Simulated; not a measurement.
**ZnSe: from supercell energies to defect levels (As on the Se site)**

All numbers below come from an electronic-structure code, DFT PBE, scalar-relativistic, plane waves, PAW. Settings: 420 eV cutoff, 2×2×2 k-mesh, shifted by half a step, Gaussian smearing of 0.01 eV, collinear spin in charge 0 alone.

Host crystal, relaxed:

```
Zn Se
1.0
     0.00000    2.86588    2.86588
     2.86588    0.00000    2.86588
     2.86588    2.86588    0.00000
Zn Se
1 1
Direct
  0.00000 0.00000 0.00000
  0.75000 0.75000 0.75000
```

The As on the Se site was set at (0.750, 0.750, 0.750) of the host cell, in a supercell of 32 sites (753 Å³), relaxed at fixed cell in each charge q. The host's Kohn–Sham gap is 1.15 eV and its static dielectric constant 10.8 (mean). For each charge: the supercell's free energy over the neutral one with q electrons exchanged at the valence band top, F(q) − F(0) + qE_v; the image-charge term; and the term that aligns the potential far from the defect with the host's.

```
 q F(q) − F(0) + qE_v (eV) image charge (eV) alignment (eV)
+1                    0.161              0.212          -0.136
 0                    0.000              0.000           0.000
-1                   -0.022              0.212          -0.005
```

Add the terms and find the levels between neighbouring charges, ε(q/q′) = [A(q′) − A(q)]/(q − q′), with and without the two corrections.

A(q): 0.237 eV for +1, 0.000 eV for 0, 0.185 eV for -1.
```
 level corrected (eV over E_v) uncorrected (eV)
(+1/0)                    -0.24             -0.16
(0/-1)                     0.18             -0.02
```

As a check, a point charge in a simple cubic cell of this volume has q²αe²/(2εL) = 0.208 q² eV (e² = 14.40 eV Å, α = 2.837, L = 9.10 Å); the shape of the real cell can change it somewhat. The term grows as q², so it pushes donor levels down and acceptor levels up. The program doubts the alignment for q = +1, -1, so levels beside it are uncertain by about that term.

Which of these charges is lowest with the Fermi level at the valence band top, at mid-gap and at the conduction band bottom?

The line A(q) + qE_F that lies lowest gives the charge: 0 at E_F = 0.00 eV, -1 at E_F = 0.58 eV, -1 at E_F = 1.15 eV. (+1/0) falls outside this Kohn–Sham gap, so the change of charge isn't reached within it; the real gap is usually wider and may hold a localised level, while a level that comes from a carrier in the host's bands only marks the band edge and moves with it. In charge +1, 0 the cell has partly filled levels, from a carrier spread over the host's bands, a defect level that the small cell broadens into a band, or a degenerate defect level that the symmetric start can't split, so the levels beside it are doubtful. In charge +1 the extra carrier may sit in the host's bands, sampled away from their edge; a term of -0.24 eV would put the level beside it at that edge (it also undoes corrections that don't apply to a spread carrier) and isn't included above. Charges beyond those computed could lie lower near the band edges.

The neutral defect forms at 2.16 eV with atoms taken from and returned to the elements. What are the formation energies at those three Fermi levels, and what share of sites would hold the defect at 1200 K with E_F at mid-gap, if the host still stood at that temperature?

E_f = E_f(0) + A(q) + qE_F = 2.16, 1.77, 1.19 eV. In the dilute limit the share is exp(−E_f/k_BT) = exp(−1.768/0.1034) = 3.7×10⁻⁸, leaving out degeneracy and vibrational entropy. Both elements stand at their elemental potentials, a limit that the host or competing compounds often put out of reach. The small cell and the narrow Kohn–Sham gap leave errors of tenths of an eV or more, which change the share by orders of magnitude.

Cost: 7 of the runs behind this (inputs of 2 to 32 atoms) took 9.8 s to 2.8 min of wall time each (median 16 s), on 1 to 4 threads of Arm Neoverse V1 or Intel Xeon Platinum 8488C (Sapphire Rapids), where recorded. Of these: PBE single point, 12 s on 4 threads; PBE relaxation (3 runs), 82 s to 2.8 min each on 4 threads. Launch command of the longest: `dft run input.yaml --threads 4 --pin off --max-ram 10240MiB --backend cpu --events-out ev --progress --plain --runs-dir out`. This isn't a like-for-like benchmark. Some machines were shared, so the times are rough. The program was a development build.
